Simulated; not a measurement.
**Al2Te5: convergence and cost**

This session on Al2Te5 sets out to sweep the k-point mesh.

Method: DFT PBE, scalar-relativistic, plane waves, PAW.

## Step 1: The system as given

It takes space group C2/m (No. 12, monoclinic). The conventional cell has a = 14.088 Å, b = 4.189 Å, c = 10.251 Å, α = 90.00°, β = 127.41°, γ = 90.00°. Al (site symmetry m) has 4 Te at 2.57 to 2.69 Å as nearest neighbours. Te (site symmetry m) is surrounded by 1 Al at 2.57 Å. Te (site symmetry 2/m) has 4 Te at 3.03 Å as nearest neighbours. Te (site symmetry m) is surrounded by 3 Al at 2.67 to 2.69 Å.

Coordinates:

```cif
data_structure
_symmetry_space_group_name_H-M 'C2/m'
_symmetry_Int_Tables_number 12
_cell_length_a 14.0883
_cell_length_b 4.1891
_cell_length_c 10.2513
_cell_angle_alpha 90.000
_cell_angle_beta 127.411
_cell_angle_gamma 90.000
_cell_volume 480.55
loop_
_atom_site_label
_atom_site_type_symbol
_atom_site_symmetry_multiplicity
_atom_site_Wyckoff_symbol
_atom_site_fract_x
_atom_site_fract_y
_atom_site_fract_z
_atom_site_occupancy
Al1 Al 4 i 0.87050 0.50000 0.59811 1
Te1 Te 4 i 0.08146 0.50000 0.87375 1
Te2 Te 2 a 0.00000 0.00000 0.00000 1
Te3 Te 4 i 0.18148 0.00000 0.59993 1
```

The structure comes from the Materials Project (structure only); it is used as listed.

## Step 2: The base run, which the others are set against

The input, input.yaml:

```yaml
crystal:
  lattice:
    - [7.0441548932, -2.0945444797, 0.0]
    - [7.0441548932, 2.0945444797, 0.0]
    - [-6.227909045, 0.0, 8.1425888418]
  atoms:
    - { symbol: Al, position: [0.37049554, 0.37049554, 0.59810599] }
    - { symbol: Al, position: [0.62950446, 0.62950446, 0.40189401] }
    - { symbol: Te, position: [0.58145532, 0.58145532, 0.87374735] }
    - { symbol: Te, position: [0.41854468, 0.41854468, 0.12625265] }
    - { symbol: Te, position: [0.0, 0.0, 0.0] }
    - { symbol: Te, position: [0.18147808, 0.18147808, 0.59993166] }
    - { symbol: Te, position: [0.81852192, 0.81852192, 0.40006834] }
basis:
  ecutwfc: 420
kpoints:
  mp_grid: { grid: [8, 8, 4] }
hamiltonian:
  xc: pbe
scf:
  occupations: { method: gaussian, width: 0.02 }
output:
  forces: true
  stress: true
  eigenvalues: true
  populations: true
```

It was run beforehand and gave: -5139.5842 eV/atom at zero smearing, pressure 0.78 GPa, largest force 0.175 eV/Å, gap on the mesh 0.99 eV, in 7 SCF cycles and 62 s.

## Step 3: K-point mesh: 1×1×1

The input, input.yaml:

```yaml
crystal:
  lattice:
    - [7.0441548932, -2.0945444797, 0.0]
    - [7.0441548932, 2.0945444797, 0.0]
    - [-6.227909045, 0.0, 8.1425888418]
  atoms:
    - { symbol: Al, position: [0.37049554, 0.37049554, 0.59810599] }
    - { symbol: Al, position: [0.62950446, 0.62950446, 0.40189401] }
    - { symbol: Te, position: [0.58145532, 0.58145532, 0.87374735] }
    - { symbol: Te, position: [0.41854468, 0.41854468, 0.12625265] }
    - { symbol: Te, position: [0.0, 0.0, 0.0] }
    - { symbol: Te, position: [0.18147808, 0.18147808, 0.59993166] }
    - { symbol: Te, position: [0.81852192, 0.81852192, 0.40006834] }
basis:
  ecutwfc: 420
kpoints:
  mp_grid: { grid: [1, 1, 1] }
hamiltonian:
  xc: pbe
scf:
  occupations: { method: gaussian, width: 0.02 }
output:
  forces: true
  stress: true
  eigenvalues: true
```

## Step 4: K-point mesh: 2×2×1

Changes to input.yaml since step 3:

```diff
@@ -16,3 +16,3 @@
 kpoints:
-  mp_grid: { grid: [1, 1, 1] }
+  mp_grid: { grid: [2, 2, 1] }
 hamiltonian:
```

## Step 5: K-point mesh set to 4×4×2

Changes to input.yaml since step 4:

```diff
@@ -16,3 +16,3 @@
 kpoints:
-  mp_grid: { grid: [2, 2, 1] }
+  mp_grid: { grid: [4, 4, 2] }
 hamiltonian:
```

## Step 6: K-point mesh set to 6×6×4

Changes to input.yaml since step 5:

```diff
@@ -16,3 +16,3 @@
 kpoints:
-  mp_grid: { grid: [4, 4, 2] }
+  mp_grid: { grid: [6, 6, 4] }
 hamiltonian:
```

## Step 7: K-point mesh set to 10×10×4

Changes to input.yaml since step 6:

```diff
@@ -16,3 +16,3 @@
 kpoints:
-  mp_grid: { grid: [6, 6, 4] }
+  mp_grid: { grid: [10, 10, 4] }
 hamiltonian:
```

## Step 8: K-point mesh: 10×10×6

Changes to input.yaml since step 7:

```diff
@@ -16,3 +16,3 @@
 kpoints:
-  mp_grid: { grid: [10, 10, 4] }
+  mp_grid: { grid: [10, 10, 6] }
 hamiltonian:
```

## Step 9: K-point mesh: 12×12×6

Changes to input.yaml since step 8:

```diff
@@ -16,3 +16,3 @@
 kpoints:
-  mp_grid: { grid: [10, 10, 6] }
+  mp_grid: { grid: [12, 12, 6] }
 hamiltonian:
```

(Steps that only read results are left out.)

What results come out of these runs, taken together?

As calculated:

| quantity | value |
| --- | --- |
| k-point mesh: within 10 and 1 meV/atom of 12×12×6 from | 4×4×2; 8×8×4 |

**Reading.** For the k-point mesh, the energy stays within 1 meV/atom of the reference from 8×8×4 on, at about 0.38 of the reference's time. That is measured against the best run here, which may itself be short of the limit. The energy moves one way along this series. Forces stay within 0.01 eV/Å of the reference from 6×6×4 on. These runs have no spin-orbit coupling; with Te it would split and shift bands.

Cost: 8 of the runs behind this (PBE single point; inputs of 7 atoms) needed 1.7 s to 2.7 min of wall time each (median 46 s), on 2 threads (processor not recorded). The program was a development build.
